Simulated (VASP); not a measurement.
Wanted: the native input for a VASP 6.6.1 run.

| Quantity | Value |
| --- | --- |
| Task | band structure |
| Functional | TB-mBJ |
| Potentials or basis | VASP PAW PBE potentials, release 64 (Be, N) |
| Cutoff | 520 eV |
| k mesh | 9 × 9 × 2 |
| Occupations | gaussian, width 0.02 eV |
| Spin | no spin polarisation |
| Further INCAR settings | ALGO = Normal; EDIFF = 1e-07; NBANDS = 27 |

The system is Be3N2.

```xyz
10
Lattice="2.8390 0.0000 0.0000 -1.4195 2.4586 0.0000 0.0000 0.0000 9.7171" Properties=species:S:1:pos:R:3 pbc="T T T"
Be    0.0000    1.6391    0.7603
Be    1.4195    0.8195    5.6188
Be    1.4195    0.8195    8.9568
Be    0.0000    1.6391    4.0983
Be   -1.4195    2.4586    2.4293
Be    0.0000    0.0000    7.2878
N     0.0000    0.0000    0.0000
N     0.0000    0.0000    4.8585
N     0.0000    1.6391    2.4293
N     1.4195    0.8195    7.2878
```

The cell comes from a database or a generator and needn't be the stable form of this composition.

These files were run (other wordings do the same):

POSCAR

```
Be3N2
1.0
    2.8389500000      0.0000000000      0.0000000000
   -1.4194700000      2.4586000000      0.0000000000
    0.0000000000      0.0000000000      9.7170500000
Be N
6 4
Direct
    0.3333300000      0.6666700000      0.0782400000
    0.6666700000      0.3333300000      0.5782400000
    0.6666700000      0.3333300000      0.9217600000
    0.3333300000      0.6666700000      0.4217600000
    0.0000000000      1.0000000000      0.2500000000
    0.0000000000      0.0000000000      0.7500000000
    0.0000000000      0.0000000000      0.0000000000
    0.0000000000      0.0000000000      0.5000000000
    0.3333300000      0.6666700000      0.2500000000
    0.6666700000      0.3333300000      0.7500000000
```

INCAR.step1

```
ALGO = Normal
EDIFF = 1E-5
ENCUT = 520
GGA = PE
ISIF = 2
ISMEAR = 0
LASPH = True
LCHARG = False
LREAL = False
LWAVE = True
NBANDS = 27
NELM = 100
PREC = Accurate
SIGMA = 0.02
```

INCAR.step2

```
ALGO = Normal
EDIFF = 1E-7
ENCUT = 520
ISIF = 2
ISMEAR = 0
ISTART = 1
LASPH = True
LCHARG = False
LREAL = False
LWAVE = False
METAGGA = MBJ
NBANDS = 27
NELM = 100
PREC = Accurate
SIGMA = 0.02
```

KPOINTS

```
k-points
0
Gamma
  9 9 2
```

KPOINTS_OPT

```
path GMKGALHA,LM,KH
10
line-mode
reciprocal
 0.0000000000  0.0000000000  0.0000000000  G
 0.5000000000  0.0000000000  0.0000000000  M

 0.5000000000  0.0000000000  0.0000000000  M
 0.3333333333  0.3333333333  0.0000000000  K

 0.3333333333  0.3333333333  0.0000000000  K
 0.0000000000  0.0000000000  0.0000000000  G

 0.0000000000  0.0000000000  0.0000000000  G
 0.0000000000  0.0000000000  0.5000000000  A

 0.0000000000  0.0000000000  0.5000000000  A
 0.5000000000  0.0000000000  0.5000000000  L

 0.5000000000  0.0000000000  0.5000000000  L
 0.3333333333  0.3333333333  0.5000000000  H

 0.3333333333  0.3333333333  0.5000000000  H
 0.0000000000  0.0000000000  0.5000000000  A

 0.5000000000  0.0000000000  0.5000000000  L
 0.5000000000  0.0000000000  0.0000000000  M

 0.3333333333  0.3333333333  0.0000000000  K
 0.3333333333  0.3333333333  0.5000000000  H
```

Potentials or basis: VASP PAW PBE potentials, release 64 (Be, N).

Command:

```bash
$ cat potpaw_PBE.64/Be/POTCAR potpaw_PBE.64/N/POTCAR > POTCAR
$ cp INCAR.step1 INCAR
$ mpirun -np 1 vasp_std > vasp.out
$ cp INCAR.step2 INCAR
$ mpirun -np 1 vasp_std > vasp.out
```

It gave:

The band gap on the k mesh is 5.05 eV, indirect (least direct gap 6.31 eV) and the band gap along the path is 4.90 eV, indirect (least direct gap 6.20 eV).

Caveat: the mesh misses the band edges, which the band path finds closer together.

It took 4.6 min on 1 thread of Intel(R) Xeon(R) 6975P-C (Granite Rapids), on a shared host, peak memory 0.26 GiB.
